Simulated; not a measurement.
## Stress against strain in Te

```xyz
3
Lattice="4.2341 -2.3712 0.0000 4.2341 2.3712 0.0000 -0.1305 0.0000 3.9573" Properties=species:S:1:pos:R:3 pbc="T T T"
Te    5.6364    0.0000    2.6712
Te    2.7013    0.0000    1.2861
Te    0.0000    0.0000    0.0000
```

Atom numbers follow the list: Te1, Te2, Te3.

The cell is COD entry 1533530, as deposited and not checked against the literature; nothing was relaxed.

No spin–orbit coupling, which matters for the heavy atoms here.

Level of theory: DFT, LDA, all-electron LAPW, scalar-relativistic.

The runs use a Γ-centred 8×8×8 k mesh, Fermi–Dirac smearing of 0.05 eV, basis error target 1 meV/atom, no spin polarisation.

The strain is applied along the Cartesian axes of the cell as listed (the other components stay zero). Fractional coordinates are held (clamped ions).

σ is the change of stress from the unstrained cell, whose pressure is 4.75 GPa (positive in compression); in σ tension is positive, so slopes are stress–strain coefficients at that pressure. In a metal the k mesh adds noise.

Only quantities that a quadratic follows smoothly over the whole series are listed; rougher ones are left out.

```csv
εxx = εyy,σzz (GPa),σxx (GPa)
-0.0300,-4.13,-8.55
-0.0200,-2.63,-5.34
-0.0100,-1.25,-2.51
0.0000,0.00,0.00
0.0100,1.09,2.28
0.0300,2.87,6.22
```

Question: Fit the series and read off the stiffness at zero strain.

Answer: Least-squares fits y = p0 + p1 x + p2 x² to the rows give σzz (GPa): p1 = 117, p2 = -690; σxx (GPa): p1 = 245, p2 = -1300. So C13 + C23 = 117 GPa and C11 + C12 = 245 GPa, for these axes.

Question: One run, at εxx = εyy = 0.0200, is withheld. Predict its row.

Answer: The fits give 2.05, 4.40; the run gave 2.04, 4.35.

Timing: 7 timed runs behind this (inputs of 3 atoms) took 24 s to 2.2 min of wall time each (median 76 s), on one thread of various AMD EPYC and Arm Neoverse processors. Launch command: `dft run input.yaml --threads 1 --pin off --max-ram 6144MiB --backend cpu --events-out ev --progress --plain --runs-dir out`. The hosts were shared, and the program was a development build.
